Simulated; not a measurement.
**One structure type (P-3m1), one member withheld**

Method: DFT, PBE, all-electron LAPW, scalar-relativistic.

All cells have space group P-3m1 and are held fixed (conventional cell and sites). Prototypes and MP cells are computed structures that needn't be known or stable phases of these compounds. Gaps are the smallest over the k mesh and a high-symmetry path; Bader charges come from PAW runs of the same cells. Open d or f shells run without spin or U come out metallic where the real compound may not be. Semilocal functionals give too small gaps and can close them; gaps under 0.4 eV may also close off the mesh. Rows with a moment start ferromagnetic; other orders may lie lower, and can open a gap.

Spin–orbit coupling is left out, though it moves levels of the heavy atoms by tenths of an eV or more.

Semilocal functionals without a Hubbard term describe localised f shells poorly; where the shell is localised, the real material differs.

Yb2SeO2: a = 3.76 Å, b = 3.76 Å, c = 6.70 Å, α = 90.00°, β = 90.00°, γ = 120.00°; Yb 2d (0.333 0.667 0.290), Se 1a (0.000 0.000 0.000), O 2d (0.333 0.667 0.620); 9×9×5 mesh, smearing 0.03 eV, COD 2310838, reported
Gd2SeO2: a = 3.87 Å, b = 3.87 Å, c = 6.85 Å, α = 90.00°, β = 90.00°, γ = 120.00°; Gd 2d (0.333 0.667 0.290), Se 1a (0.000 0.000 0.000), O 2d (0.333 0.667 0.620); 10×10×5 mesh, smearing 0.05 eV, COD 2310835, reported
La2SeO2: a = 4.07 Å, b = 4.07 Å, c = 7.12 Å, α = 90.00°, β = 90.00°, γ = 120.00°; La 2d (0.333 0.667 0.290), Se 1a (0.000 0.000 0.000), O 2d (0.333 0.667 0.620); 6×6×3 mesh, smearing 0.03 eV, COD 2310832, reported

| compound | P (GPa) | gap (eV) | cell moment (μB) | Bader charges (e) |
| --- | --- | --- | --- | --- |
| Gd2SeO2 | 3.2 | 1.38 | 14.0 | Gd +1.95, Se -1.25, O -1.33 |
| La2SeO2 | 2.9 | 2.41 | unpolarised run | La +1.94, Se -1.25, O -1.32 |

(1) Predict the row of Yb2SeO2 (no spin polarisation).

Results:

(1) P (GPa): 3.9, gap (eV): none, Bader charges (e): Yb +1.83, Se -1.05, O -1.30.

Timing: 6 timed runs behind this (inputs of 5 atoms) needed 25 s to 2.7 min of wall time each (median 48 s), on 2 threads (processor not recorded). The program was a development build.
